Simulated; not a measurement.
**Perturbing KAuF4**

Base: an entry of the Crystallography Open Database (COD), ions relaxed with PBE at fixed cell.

```xyz
12
Lattice="-2.9950 2.9950 5.6900 2.9950 -2.9950 5.6900 2.9950 2.9950 -5.6900" Properties=species:S:1:pos:R:3 pbc="T T T"
K     0.0000    0.0000    2.8450
K     0.0000    0.0000    8.5350
Au    0.0000    2.9950    0.0000
Au    2.9950    0.0000    0.0000
F     0.9813    3.9763    1.3647
F     2.0137    0.9813    1.3647
F     2.0137   -0.9813    7.0547
F     0.9813    2.0137    7.0547
F     0.9813    2.0137    4.3253
F     2.0137   -0.9813    4.3253
F     2.0137    0.9813   -1.3647
F     0.9813    3.9763   -1.3647
```

Sites (sets of like atoms) are named by element and the number of their first atom in this list.

All values are calculated (DFT, PBE, plane waves and PAW, scalar-relativistic, 420 eV cutoff, Γ-centred 5×5×5 k-points, Fermi–Dirac smearing 0.02 eV), not measured.

Question: Variant: z stretched by 3 %, ions at fixed fractional positions. What happens to the gradients (10²¹ V/m²)?

Answer: 

```
site             atoms  V_zz base  η base  V_zz variant  η variant
   K              1, 2       0.20    0.00        -0.079       0.00
  Au              3, 4      -29.1    0.03         -33.7       0.03
   F  5, 6, 7, 8, 9, …       22.7    0.05          23.2       0.04
```

The largest change of V_zz is on Au, from -29.1 to -33.7. In per cent, |V_zz| changes by +16 on Au, +2 on F (all sites that start above 0.5). V_zz changes sign on K (same axis).

Spin–orbit coupling is left out, which by the program's warning shifts gradients at and beside heavy atoms such as Au by some per cent, and by up to a factor of two.
For the variant: The atoms aren't relaxed in the changed cell (largest force 0.5 eV/Å).

Of two timed runs behind this (inputs of 12 atoms), the shorter took 21 s of wall time and the longer 42 s, on one thread of Arm Neoverse V1. Launch command: `dft run input.yaml --threads 1 --pin off --max-ram 3072MiB --backend cpu --events-out ev --progress --plain --runs-dir out`. The hosts were shared with other jobs. The program was a development build.
